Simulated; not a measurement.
Crystal: GaSb.

```xyz
2
Lattice="-1.5559 2.6750 2.8933 1.5559 -2.6750 2.8933 1.5559 2.6750 -2.8933" Properties=species:S:1:pos:R:3 pbc="T T T"
Sb    0.0000    0.0000    2.8933
Ga    0.0000    0.0000    0.0000
```

Measurements of this composition are mostly on another form, of space group No. 216.

- Program: an electronic-structure code
- Task: single point
- Functional: PBE
- Potentials or basis: built-in PAW
- Cutoff: 420 eV (not typed: the program's choice for these potentials)
- k mesh: 10 × 10 × 10
- Occupations: fermi-dirac, width 0.05 eV
- Spin: no spin polarisation

On this cell: pressure -0.1 GPa; largest force under 0.003 eV/Å; band gap on the k mesh none (metal or under the smearing width).

The same run follows on a disturbed copy (atoms moved at random, drawn with an rms of 0.05 Å):

```
Sb Ga
1.0
    -1.55590    2.67500    2.89331
     1.55590   -2.67500    2.89331
     1.55590    2.67500   -2.89331
Sb Ga
1 1
Direct
  0.50545 0.50695 0.00143
  0.01139 0.02170 0.01871
```

Q: What does the disturbed cell give?

A: The energy (extrapolated to zero smearing) moves by +0.2 meV/atom; pressure -0.1 GPa; largest force 0.041 eV/Å; band gap on the k mesh none (metal or under the smearing width).

Forces in eV/Å, atoms in the order of the input:
```
Sb  -0.005  0.027  0.031
Ga   0.005 -0.027 -0.031
```

Stress tensor (GPa, compression positive):
```
 0.95  0.02  0.00
 0.02 -0.38  0.00
 0.00  0.00 -0.81
```

Of two timed runs behind this (PBE single point; inputs of 2 atoms), the shorter needed 6.2 s of wall time and the longer 23 s, on 2 threads of Arm Neoverse V1. Launch command: `dft run input.yaml --threads 2 --pin off --max-ram 5120MiB --backend cpu --events-out ev --progress --plain --runs-dir out`. The hosts were shared, so the times are rough. The program was a development build.
